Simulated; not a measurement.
SrBi2O6, relaxation

The input file (plane waves):

```yaml
crystal:
  lattice:
    - [2.776052, 4.808263, 0.0]
    - [-2.776052, 4.808263, 0.0]
    - [0.0, 0.0, 5.351088]
  atoms:
    - { symbol: Sr, position: [0.0, 0.0, 0.0] }
    - { symbol: Bi, position: [0.33333, 0.33334, 0.5] }
    - { symbol: Bi, position: [0.66667, 0.66666, 0.5] }
    - { symbol: O, position: [0.6278, 0.3722, 0.2764] }
    - { symbol: O, position: [0.0, 0.6278, 0.2764] }
    - { symbol: O, position: [0.3722, 0.0, 0.2764] }
    - { symbol: O, position: [0.0, 0.3722, 0.7236] }
    - { symbol: O, position: [0.3722, 0.6278, 0.7236] }
    - { symbol: O, position: [0.6278, 0.0, 0.7236] }
  symmetry: { tolerance: 0.0003 }
kpoints:
  mp_grid: { grid: [6, 6, 4], shift: [0, 0, 0] }
magnetization:
  spin_polarized: false
scf:
  occupations: { method: fermi_dirac }
  lower_state_search: "off"
hamiltonian:
  pseudopotentials: { kind: paw }
  xc: pbe
basis:
  ecutwfc: 420
  fft_grid_basis: typed
relax:
  max_steps: 80
  cell: { p_target: 0.0 }
output:
  forces: true
  stress: true
  eigenvalues: true
  bader: true
  populations: true
  elf: true
  write_potential: true
  volumetric_format: npy
  dos:
    e_range: [-12, 8]
    de: 0.05
    projected: { site_lists: { Bi: [Bi], O: [O], Sr: [Sr] } }
checkpoint:
  read: saved_state
```

Run with:

```bash
dft run input.yaml --threads 2 --pin off --max-ram 2560MiB --backend cpu --events-out ev --progress --plain --runs-dir out
```

Origin of the cell: a database entry, scaled a little.

The smearing width isn't typed, so it takes its default of 0.1 eV.

The saved state is a converged single point of the same cell.

Steps («new basis» is an SCF on plane waves selected anew at the same cell):

| step | ΔF (meV/atom) | max force component (eV/Å) | P (GPa) | volume (Å³) | SCF iterations | step was |
| --- | --- | --- | --- | --- | --- | --- |
| 1 | 0.0 | 0.085 | 4.23 | 142.85 | 5 | accepted |
| 2 | 5.5 | 0.371 | -1.94 | 154.77 | 7 | rejected |
| 3 | -7.0 | 0.026 | 0.44 | 148.28 | 9 | accepted |
| 4 | -6.9 | 0.003 | 0.01 | 149.15 | 5 | accepted |
| 5 | -6.9 | 0.002 | -0.01 | 149.11 | 5 | accepted |
| 6 | -9.9 | 0.002 | 0.28 | 149.11 | 6 | new basis |
| 7 | -9.7 | 0.001 | 0.02 | 149.67 | 5 | accepted |
| 8 | -9.9 | 0.001 | 0.03 | 149.67 | 6 | new basis |

Step 1, with forces in eV/Å:

```xyz
9
Lattice="2.776 4.808 0.000 -2.776 4.808 0.000 0.000 0.000 5.351" Properties=species:S:1:pos:R:3:forces:R:3 pbc="T T T" step=1
Sr    0.000    0.000    0.000    0.000    0.000    0.000
Bi    0.000    3.206    2.676    0.000    0.000    0.000
Bi    0.000    6.411    2.676    0.000    0.000    0.000
O     0.710    4.808    1.479    0.085    0.000   -0.005
O    -1.743    3.019    1.479   -0.043    0.074   -0.005
O     1.033    1.790    1.479   -0.043   -0.074   -0.005
O    -1.033    1.790    3.872    0.043   -0.074    0.005
O    -0.710    4.808    3.872   -0.085    0.000    0.005
O     1.743    3.019    3.872    0.043    0.074    0.005
```

Step 3, with forces in eV/Å:

```xyz
9
Lattice="2.815 4.876 0.000 -2.815 4.876 0.000 0.000 0.000 5.401" Properties=species:S:1:pos:R:3:forces:R:3 pbc="T T T" step=3
Sr    0.000    0.000    0.000    0.000    0.000    0.000
Bi    0.000    3.251    2.701    0.000    0.000    0.000
Bi    0.000    6.501    2.701    0.000    0.000    0.000
O     0.726    4.876    1.514    0.026    0.000   -0.001
O    -1.770    3.066    1.514   -0.013    0.022   -0.001
O     1.045    1.810    1.514   -0.013   -0.022   -0.001
O    -1.045    1.810    3.887    0.013   -0.022    0.001
O    -0.726    4.876    3.887   -0.026    0.000    0.001
O     1.770    3.066    3.887    0.013    0.022    0.001
```

Step 6, with forces in eV/Å:

```xyz
9
Lattice="2.817 4.880 0.000 -2.817 4.880 0.000 0.000 0.000 5.423" Properties=species:S:1:pos:R:3:forces:R:3 pbc="T T T" step=6
Sr    0.000    0.000    0.000    0.000    0.000    0.000
Bi    0.000    3.253    2.712    0.000    0.000    0.000
Bi    0.000    6.506    2.712    0.000    0.000    0.000
O     0.732    4.880    1.527   -0.002    0.000    0.001
O    -1.774    3.073    1.527    0.001   -0.001    0.001
O     1.043    1.806    1.527    0.001    0.001    0.001
O    -1.043    1.806    3.897   -0.001    0.001   -0.001
O    -0.732    4.880    3.897    0.002    0.000   -0.001
O     1.774    3.073    3.897   -0.001   -0.001   -0.001
```

Step 8, with forces in eV/Å:

```xyz
9
Lattice="2.819 4.883 0.000 -2.819 4.883 0.000 0.000 0.000 5.436" Properties=species:S:1:pos:R:3:forces:R:3 pbc="T T T" step=8
Sr    0.000    0.000    0.000    0.000    0.000    0.000
Bi    0.000    3.255    2.718    0.000    0.000    0.000
Bi    0.000    6.511    2.718    0.000    0.000    0.000
O     0.732    4.883    1.533   -0.001    0.000    0.001
O    -1.775    3.075    1.533    0.000   -0.001    0.001
O     1.044    1.808    1.533    0.000    0.001    0.001
O    -1.044    1.808    3.904    0.000    0.001   -0.001
O    -0.732    4.883    3.904    0.001    0.000   -0.001
O     1.775    3.075    3.904    0.000   -0.001   -0.001
```

```
Free energy lowered by                                                                 : 9.9 meV/atom
Volume change                                                                          : 4.77 %
Final pressure                                                                         : 0.03 GPa
Relaxation steps listed                                                                : 8
Formation energy (elements under the same functional, gases as molecules, uncorrected) : -1.357 eV/atom
Gap on the mesh                                                                        : 1.17 eV
```

Caveats: no spin-orbit coupling, though heavy elements are present; the relaxation held the start's symmetry, so the end may be a saddle point.

The run took 83 s on 2 threads of Arm Neoverse V1, on a shared host, peak memory 0.51 GiB, from a saved density.
